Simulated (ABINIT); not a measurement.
# TiS2 (P-3m1) in ABINIT: further runs

The runs below take TiS2 through band structure, with PBE.

Program: ABINIT 10.8.3 (patched build). These are calculated values, not measurements. Logs are shortened: lines on timing, memory, paths and dates and some standing lists are left out, and cuts for length are marked. The log counts tension as positive stress, the text compression.

### Step 1. Starting point

The structure is trigonal, space group P-3m1 (No. 164). The conventional cell has a = 3.412 Å, b = 3.412 Å, c = 5.695 Å, α = 90.00°, β = 90.00°, γ = 120.00°. Around Ti (site symmetry -3m) lie 6 S at 2.43 Å. S (site symmetry 3m) is surrounded by 3 Ti at 2.43 Å.

### Step 2. Band structure, PBE

Contents of run.abi:

```
# Datasets: ground state, then fixed potential
ndtset 2

# Pseudopotentials
pp_dirpath "./"
pseudos "Ti.upf, S.upf"

# Structure
acell 3*1.0
rprim
     6.4477455372     0.0000000000     0.0000000000
    -3.2238727686     5.5839114323     0.0000000000
     0.0000000000     0.0000000000    10.7619902797
ntypat 2
znucl 22 16
natom 3
typat 1 2 2
xred
     0.0000000000     0.0000000000     0.0000000000
     0.6666666667     0.3333333333     0.7500000000
     0.3333333333     0.6666666667     0.2500000000

# Plane-wave basis
ecut 42.0

# Exchange and correlation
ixc 11

# Bands and occupations
occopt 3
tsmear 0.00183747

# SCF cycle
nstep 100

# Output
iomode 3
prtwf 0
prteig 0
prtebands 0
prtden1 1

# Dataset 1
kptopt1 1
ngkpt1 9 9 5
nshiftk1 1
shiftk1 0.0 0.0 0.0
nband1 16
tolvrs1 1.0e-10

# Dataset 2: bands along G-M-K-G-A-L-H-A
iscf2 -2
getden2 1
nband2 22
nbdbuf2 4
tolwfr2 1.0e-11
kptopt2 -7
ndivsm2 6
prteig2 1
prtvol2 -3
kptbounds2
     0.0000000000     0.0000000000     0.0000000000
     0.5000000000     0.0000000000     0.0000000000
     0.3333333333     0.3333333333     0.0000000000
     0.0000000000     0.0000000000     0.0000000000
     0.0000000000     0.0000000000     0.5000000000
     0.5000000000     0.0000000000     0.5000000000
     0.3333333333     0.3333333333     0.5000000000
     0.0000000000     0.0000000000     0.5000000000
```

Potentials or basis: PseudoDojo NC SR PBE v0.4.1 standard.

On the command line:

```
> abinit run.abi > log 2>&1
```

run.abo:

```text
.Version 10.8.3 of ABINIT
 DATASET    1 : space group P-3 m 1 (#164); Bravais hP (primitive hexag.)
================================================================================
 Values of the parameters that define the memory need for DATASET  1.
     intxc =       0    ionmov =       0      iscf =       7    lmnmax =       6
     lnmax =       6     mgfft =      64  mpssoang =       3    mqgrid =    3140
     natom =       3  nloc_mem =       1    nspden =       1   nspinor =       1
    nsppol =       1      nsym =      12    n1xccc =    2501    ntypat =       2
    occopt =       3   xclevel =       2
       mpw =        5081          nfft =      102400          nkpt =          50
================================================================================
================================================================================

 DATASET    2 : space group P-3 m 1 (#164); Bravais hP (primitive hexag.)
================================================================================
 Values of the parameters that define the memory need for DATASET  2.
     intxc =       0    ionmov =       0      iscf =      -2    lmnmax =       6
     lnmax =       6     mgfft =      64  mpssoang =       3    mqgrid =    3140
     natom =       3  nloc_mem =       1    nspden =       1   nspinor =       1
    nsppol =       1      nsym =      12    n1xccc =    2501    ntypat =       2
    occopt =       3   xclevel =       2
       mpw =        5077          nfft =      102400          nkpt =          71
================================================================================
================================================================================

--------------------------------------------------------------------------------
------------- Echo of variables that govern the present computation ------------
--------------------------------------------------------------------------------
 -outvars: echo values of preprocessed input variables --------
            acell      1.0000000000E+00  1.0000000000E+00  1.0000000000E+00 Bohr
              amu      4.78800000E+01  3.20660000E+01
             ecut      4.20000000E+01 Hartree
           getden1          0
           getden2          1
             iscf1          7
             iscf2         -2
              ixc          11
           jdtset        1    2
           kptopt1          1
           kptopt2         -7
         kptrlatt        9    0    0      0    9    0      0    0    5
          kptrlen1     5.38099514E+01
          kptrlen2     3.00000000E+01
            natom           3
            nband1         16
            nband2         22
           nbdbuf1          0
           nbdbuf2          4
           ndtset           2
           ndivsm1          0
           ndivsm2          6
            ngfft          40      40      64
             nkpt1         50
             nkpt2         71
            nstep         100
             nsym          12
           ntypat           2
           occopt           3
        prtebands           0
           prteig1          0
           prteig2          1
           prtvol1          0
           prtvol2         -3
            prtwf           0
            rprim      6.4477455372E+00  0.0000000000E+00  0.0000000000E+00
                      -3.2238727686E+00  5.5839114323E+00  0.0000000000E+00
                       0.0000000000E+00  0.0000000000E+00  1.0761990280E+01
           shiftk1     0.00000000E+00  0.00000000E+00  0.00000000E+00
           shiftk2     5.00000000E-01  5.00000000E-01  5.00000000E-01
          spgroup         164
           tolvrs1     1.00000000E-10
           tolvrs2     0.00000000E+00
           tolwfr1     0.00000000E+00
           tolwfr2     1.00000000E-11
           tsmear      1.83747000E-03 Hartree
            typat      1  2  2
           xangst      0.0000000000E+00  0.0000000000E+00  0.0000000000E+00
                       1.7059999988E+00  9.8495955856E-01  4.2712499971E+00
                      -3.7647053503E-16  1.9699191171E+00  1.4237499990E+00
            xcart      0.0000000000E+00  0.0000000000E+00  0.0000000000E+00
                       3.2238727686E+00  1.8613038108E+00  8.0714927098E+00
                      -7.1142620567E-16  3.7226076215E+00  2.6904975699E+00
             xred      0.0000000000E+00  0.0000000000E+00  0.0000000000E+00
                       6.6666666667E-01  3.3333333333E-01  7.5000000000E-01
                       3.3333333333E-01  6.6666666667E-01  2.5000000000E-01
            znucl       22.00000   16.00000
[... 202 lines left out ...]
 Unit cell volume ucvol=  3.8747082E+02 bohr^3
 Angles (23,13,12)=  9.00000000E+01  9.00000000E+01  1.20000000E+02 degrees

 getcut: wavevector=  0.0000  0.0000  0.0000  ngfft=  40  40  64
         ecut(hartree)=     42.000   => boxcut(ratio)=   2.03844
--------------------------------------------------------------------------------

================================================================================
 Non-SCF case, kpt    1 (  0.00000  0.00000  0.00000), residuals and eigenvalues=
  2.27E-12  3.53E-12  8.42E-12  7.25E-12  4.84E-12  5.76E-12  9.50E-12  3.61E-12
  6.57E-12  3.21E-12  3.37E-12  9.83E-12  8.47E-12  3.31E-12  2.55E-12  7.13E-12
  6.94E-12  6.22E-12  7.72E-12  6.17E-10  9.70E-09  6.27E-06
 -1.9155E+00 -1.0421E+00 -1.0405E+00 -1.0405E+00 -3.0227E-01 -2.4050E-01
  7.2257E-03  1.0142E-01  1.0142E-01  2.0211E-01  2.0563E-01  2.0563E-01
  2.2148E-01  2.2148E-01  2.3668E-01  3.2985E-01  3.2985E-01  4.2563E-01
  4.5516E-01  5.5403E-01  5.5403E-01  6.1940E-01
 Non-SCF case, kpt    2 (  0.04167  0.00000  0.00000), residuals and eigenvalues=
  2.80E-12  8.37E-12  1.24E-12  4.58E-12  3.86E-12  5.01E-12  5.11E-12  5.09E-12
  5.99E-12  6.43E-12  8.04E-12  2.93E-12  4.07E-12  4.25E-12  7.11E-12  5.97E-12
  7.37E-12  7.27E-12  8.00E-12  3.58E-09  1.50E-09  2.12E-04
 -1.9155E+00 -1.0421E+00 -1.0406E+00 -1.0405E+00 -3.0151E-01 -2.4033E-01
  8.1645E-03  9.9925E-02  1.0170E-01  1.9690E-01  2.0024E-01  2.0225E-01
[... 540 lines left out ...]
  5.61E-12  7.87E-12  6.33E-12  5.61E-12  7.16E-12  8.92E-12  8.63E-12  7.79E-12
  2.94E-12  2.66E-12  1.57E-11  7.10E-09  2.09E-08  3.32E-06
 -1.9155E+00 -1.0421E+00 -1.0406E+00 -1.0405E+00 -2.8765E-01 -2.6174E-01
  6.3705E-02  9.4722E-02  1.0334E-01  1.2181E-01  1.9045E-01  1.9406E-01
  2.2486E-01  2.2500E-01  2.6040E-01  3.3697E-01  3.3974E-01  4.4858E-01
  5.0919E-01  5.5140E-01  5.5675E-01  5.8447E-01
 Non-SCF case, kpt   71 (  0.00000  0.00000  0.50000), residuals and eigenvalues=
  7.45E-12  4.33E-12  6.37E-12  3.25E-12  2.74E-12  4.90E-12  6.91E-12  7.43E-12
  4.27E-12  4.55E-12  4.46E-12  6.13E-12  9.48E-12  3.51E-12  5.41E-12  8.11E-12
  6.02E-12  3.79E-12  4.09E-10  8.49E-08  4.33E-07  4.99E-04
 -1.9155E+00 -1.0421E+00 -1.0405E+00 -1.0405E+00 -2.8848E-01 -2.6211E-01
  6.2920E-02  1.0307E-01  1.0307E-01  1.1365E-01  1.9917E-01  1.9917E-01
  2.2082E-01  2.2082E-01  2.5816E-01  3.4083E-01  3.4083E-01  4.4366E-01
  5.0616E-01  5.5386E-01  5.5386E-01  5.9033E-01

--- !ResultsGS
iteration_state: {dtset: 2, }
comment   : Summary of ground state results
lattice_vectors:
- [  6.4477455,   0.0000000,   0.0000000, ]
- [ -3.2238728,   5.5839114,   0.0000000, ]
- [  0.0000000,   0.0000000,  10.7619903, ]
lattice_lengths: [   6.44775,    6.44775,   10.76199, ]
lattice_angles: [ 90.000,  90.000, 120.000, ] # degrees, (23, 13, 12)
lattice_volume:   3.8747082E+02
convergence: {deltae:  0.000E+00, res2:  0.000E+00, residm:  9.969E-12, diffor:  0.000E+00, }
etotal    :  -8.15712719E+01
entropy   :   0.00000000E+00
fermie    :   2.03313613E-01
cartesian_stress_tensor: null
pressure_GPa: null
xred      :
- [  0.0000E+00,   0.0000E+00,   0.0000E+00, Ti]
- [  6.6667E-01,   3.3333E-01,   7.5000E-01,  S]
- [  3.3333E-01,   6.6667E-01,   2.5000E-01,  S]
cartesian_forces: null
force_length_stats: {min: null, max: null, mean: null, }
...

 Integrated electronic density in atomic spheres:
 ------------------------------------------------
 Atom  Sphere_radius  Integrated_density
    1        2.00000          9.43208537
    2        2.00000          3.92035997
    3        2.00000          3.92035997
================================================================================

 ----iterations are completed or convergence reached----

 Mean square residual over all n,k,spin=   57.200E-13; max=  99.694E-13
 reduced coordinates (array xred) for    3 atoms
       0.000000000000      0.000000000000      0.000000000000
       0.666666666667      0.333333333333      0.750000000000
       0.333333333333      0.666666666667      0.250000000000

 cartesian coordinates (angstrom) at end:
    1      0.00000000000000     0.00000000000000     0.00000000000000
    2      1.70599999883651     0.98495955855642     4.27124999708497
    3     -0.00000000000000     1.96991911711284     1.42374999902832
 length scales=  1.000000000000  1.000000000000  1.000000000000 bohr
              =  0.529177210544  0.529177210544  0.529177210544 angstroms
 Eigenvalues (hartree) for nkpt=  71  k points:
 kpt#   1, nband= 22, wtk=  1.00000, kpt=  0.0000  0.0000  0.0000 (reduced coord)
  -1.91550   -1.04213   -1.04052   -1.04052   -0.30227   -0.24050    0.00723    0.10142
   0.10142    0.20211    0.20563    0.20563    0.22148    0.22148    0.23668    0.32985
   0.32985    0.42563    0.45516    0.55403    0.55403    0.61940
 kpt#   2, nband= 22, wtk=  1.00000, kpt=  0.0417  0.0000  0.0000 (reduced coord)
  -1.91550   -1.04212   -1.04060   -1.04054   -0.30151   -0.24033    0.00816    0.09992
   0.10170    0.19690    0.20024    0.20225    0.22493    0.22659    0.23813    0.32782
   0.32948    0.43061    0.45858    0.55218    0.55677    0.62018
 kpt#   3, nband= 22, wtk=  1.00000, kpt=  0.0833  0.0000  0.0000 (reduced coord)
  -1.91547   -1.04207   -1.04084   -1.04059   -0.29926   -0.23986    0.01096    0.09581
   0.10249    0.17990    0.19089    0.20201    0.22691    0.23502    0.24242    0.32352
   0.32859    0.44338    0.46818    0.54757    0.56474    0.62128
 kpt#   4, nband= 22, wtk=  1.00000, kpt=  0.1250  0.0000  0.0000 (reduced coord)
  -1.91544   -1.04200   -1.04121   -1.04068   -0.29560   -0.23912    0.01554    0.08993
   0.10370    0.15964    0.18132    0.19985    0.22622    0.24288    0.24770    0.32019
   0.32775    0.45935    0.48208    0.54277    0.57722    0.61394
 kpt#   5, nband= 22, wtk=  1.00000, kpt=  0.1667  0.0000  0.0000 (reduced coord)
[... 253 lines left out ...]
   0.10467    0.14264    0.15487    0.17137    0.23200    0.24011    0.27192    0.31764
   0.33129    0.47817    0.52774    0.53877    0.55050    0.58326
 kpt#  69, nband= 22, wtk=  1.00000, kpt=  0.0513  0.0513  0.5000 (reduced coord)
  -1.91547   -1.04207   -1.04088   -1.04060   -0.28521   -0.26064    0.06597    0.08303
   0.10404    0.13284    0.17352    0.18359    0.22944    0.23268    0.26587    0.32778
   0.33648    0.46124    0.51746    0.54531    0.56074    0.57636
 kpt#  70, nband= 22, wtk=  1.00000, kpt=  0.0256  0.0256  0.5000 (reduced coord)
  -1.91549   -1.04212   -1.04061   -1.04054   -0.28765   -0.26174    0.06371    0.09472
   0.10334    0.12181    0.19045    0.19406    0.22486    0.22500    0.26040    0.33697
   0.33974    0.44858    0.50919    0.55140    0.55675    0.58447
 kpt#  71, nband= 22, wtk=  1.00000, kpt=  0.0000  0.0000  0.5000 (reduced coord)
  -1.91550   -1.04214   -1.04052   -1.04052   -0.28848   -0.26211    0.06292    0.10307
   0.10307    0.11365    0.19917    0.19917    0.22082    0.22082    0.25816    0.34083
   0.34083    0.44366    0.50616    0.55386    0.55386    0.59033

== END DATASET(S) ==============================================================
================================================================================

 -outvars: echo values of variables after computation  --------
            acell      1.0000000000E+00  1.0000000000E+00  1.0000000000E+00 Bohr
           etotal1    -8.1571271949E+01
            fcart1     8.3522068531E-29 -1.6073829583E-29 -0.0000000000E+00
                      -8.3522068531E-29 -4.0184573959E-28  2.6325338993E-03
                      -1.1210387715E-44  4.1791956917E-28 -2.6325338993E-03
            rprim      6.4477455372E+00  0.0000000000E+00  0.0000000000E+00
                      -3.2238727686E+00  5.5839114323E+00  0.0000000000E+00
                       0.0000000000E+00  0.0000000000E+00  1.0761990280E+01
           strten1    -1.4562925859E-06 -1.4562924867E-06 -3.5816745933E-05
                       0.0000000000E+00  0.0000000000E+00  0.0000000000E+00
           xangst      0.0000000000E+00  0.0000000000E+00  0.0000000000E+00
                       1.7059999988E+00  9.8495955856E-01  4.2712499971E+00
                      -3.7647053503E-16  1.9699191171E+00  1.4237499990E+00
             xred      0.0000000000E+00  0.0000000000E+00  0.0000000000E+00
                       6.6666666667E-01  3.3333333333E-01  7.5000000000E-01
                       3.3333333333E-01  6.6666666667E-01  2.5000000000E-01
 Calculation completed.
```

Wall time 5 min (1 thread of Arm Neoverse V2, shared host); peak memory 0.19 GiB.

What came out:

| Item | Value |
| --- | --- |
| Free energy | -2219.6674 eV |
| Pressure | 0.4 GPa |
| Largest force | 0.135 eV/Å |
| Band gap on the k mesh | none (metal or under the smearing width) |
| Valence electrons inside the program's atomic spheres | Ti 9.43; S 3.92 |

Forces on the atoms (eV/Å):
```
Ti   0.000  0.000  0.000
S    0.000  0.000  0.135
S    0.000  0.000 -0.135
```

Levels at the corners of the path, in eV from the Fermi level:
| point | band 10 | band 11 | band 12 | band 13 | band 14 | band 15 |
| --- | --- | --- | --- | --- | --- | --- |
| Γ | -0.03 | 0.06 | 0.06 | 0.49 | 0.49 | 0.91 |
| M | -2.65 | -2.63 | -1.59 | 0.21 | 1.52 | 1.92 |
| K | -2.64 | -2.64 | -2.34 | 1.15 | 1.78 | 1.78 |
| Γ | -0.03 | 0.06 | 0.06 | 0.49 | 0.49 | 0.91 |
| A | -2.44 | -0.11 | -0.11 | 0.48 | 0.48 | 1.49 |
| L | -2.80 | -1.26 | -1.26 | -0.05 | 1.52 | 1.89 |
| H | -3.03 | -2.20 | -2.20 | 1.17 | 1.47 | 1.47 |
| A | -2.44 | -0.11 | -0.11 | 0.48 | 0.48 | 1.49 |

### Step 3. Band structure, PBE

run.abi is that of step 2.

Potentials or basis: PseudoDojo NC SR PBE v0.4 stringent.

On the command line:

```
> abinit run.abi > log 2>&1
```

run.abo:

```text
.Version 10.8.3 of ABINIT
 DATASET    1 : space group P-3 m 1 (#164); Bravais hP (primitive hexag.)
================================================================================
 Values of the parameters that define the memory need for DATASET  1.
     intxc =       0    ionmov =       0      iscf =       7    lmnmax =       6
     lnmax =       6     mgfft =      64  mpssoang =       3    mqgrid =    3140
     natom =       3  nloc_mem =       1    nspden =       1   nspinor =       1
    nsppol =       1      nsym =      12    n1xccc =    2501    ntypat =       2
    occopt =       3   xclevel =       2
       mpw =        5081          nfft =      102400          nkpt =          50
================================================================================
================================================================================

 DATASET    2 : space group P-3 m 1 (#164); Bravais hP (primitive hexag.)
================================================================================
 Values of the parameters that define the memory need for DATASET  2.
     intxc =       0    ionmov =       0      iscf =      -2    lmnmax =       6
     lnmax =       6     mgfft =      64  mpssoang =       3    mqgrid =    3140
     natom =       3  nloc_mem =       1    nspden =       1   nspinor =       1
    nsppol =       1      nsym =      12    n1xccc =    2501    ntypat =       2
    occopt =       3   xclevel =       2
       mpw =        5077          nfft =      102400          nkpt =          71
[... 1163 lines left out ...]
  -1.91559   -1.04219   -1.04099   -1.04072   -0.28533   -0.26076    0.06585    0.08292
   0.10392    0.13272    0.17340    0.18348    0.22933    0.23256    0.26575    0.32766
   0.33637    0.46114    0.51736    0.54522    0.56064    0.57626
 kpt#  70, nband= 22, wtk=  1.00000, kpt=  0.0256  0.0256  0.5000 (reduced coord)
  -1.91561   -1.04224   -1.04073   -1.04066   -0.28777   -0.26185    0.06358    0.09460
   0.10323    0.12169    0.19034    0.19394    0.22475    0.22489    0.26028    0.33686
   0.33962    0.44847    0.50908    0.55131    0.55666    0.58436
 kpt#  71, nband= 22, wtk=  1.00000, kpt=  0.0000  0.0000  0.5000 (reduced coord)
  -1.91562   -1.04226   -1.04064   -1.04064   -0.28860   -0.26222    0.06280    0.10295
   0.10295    0.11354    0.19905    0.19905    0.22071    0.22071    0.25804    0.34071
   0.34071    0.44355    0.50605    0.55378    0.55378    0.59023

== END DATASET(S) ==============================================================
================================================================================

 -outvars: echo values of variables after computation  --------
            acell      1.0000000000E+00  1.0000000000E+00  1.0000000000E+00 Bohr
           etotal1    -8.1505001344E+01
            fcart1    -0.0000000000E+00 -0.0000000000E+00 -0.0000000000E+00
                      -1.6704413706E-28 -1.9288595500E-28  2.6210137881E-03
                       1.6704413706E-28  1.9288595500E-28 -2.6210137881E-03
            rprim      6.4477455372E+00  0.0000000000E+00  0.0000000000E+00
                      -3.2238727686E+00  5.5839114323E+00  0.0000000000E+00
                       0.0000000000E+00  0.0000000000E+00  1.0761990280E+01
           strten1    -1.6431873074E-06 -1.6431872081E-06 -3.6008271839E-05
                       0.0000000000E+00  0.0000000000E+00  0.0000000000E+00
           xangst      0.0000000000E+00  0.0000000000E+00  0.0000000000E+00
                       1.7059999988E+00  9.8495955856E-01  4.2712499971E+00
                      -3.7647053503E-16  1.9699191171E+00  1.4237499990E+00
             xred      0.0000000000E+00  0.0000000000E+00  0.0000000000E+00
                       6.6666666667E-01  3.3333333333E-01  7.5000000000E-01
                       3.3333333333E-01  6.6666666667E-01  2.5000000000E-01
 Calculation completed.
```

Run time: 4.8 min. Hardware: 1 thread of Arm Neoverse V2, shared host; peak memory 0.19 GiB.

Results:

```yaml
Free_energy: -2217.8641 eV
Pressure: 0.4 GPa
Largest_force: 0.135 eV/Å
Band_gap_on_the_k_mesh: none (metal or under the smearing width)
Valence_electrons_inside_the_program's_atomic_spheres: Ti 9.43; S 3.92
```

Forces on the atoms (eV/Å):
```
Ti   0.000  0.000  0.000
S    0.000  0.000  0.135
S    0.000  0.000 -0.135
```

Levels at the corners of the path, in eV from the Fermi level:
| point | band 10 | band 11 | band 12 | band 13 | band 14 | band 15 |
| --- | --- | --- | --- | --- | --- | --- |
| Γ | -0.03 | 0.06 | 0.06 | 0.49 | 0.49 | 0.91 |
| M | -2.65 | -2.63 | -1.59 | 0.21 | 1.52 | 1.92 |
| K | -2.64 | -2.64 | -2.34 | 1.15 | 1.78 | 1.78 |
| Γ | -0.03 | 0.06 | 0.06 | 0.49 | 0.49 | 0.91 |
| A | -2.44 | -0.11 | -0.11 | 0.48 | 0.48 | 1.49 |
| L | -2.81 | -1.26 | -1.26 | -0.05 | 1.52 | 1.89 |
| H | -3.03 | -2.20 | -2.20 | 1.17 | 1.47 | 1.47 |
| A | -2.44 | -0.11 | -0.11 | 0.48 | 0.48 | 1.49 |

[end of part 1 of 2]
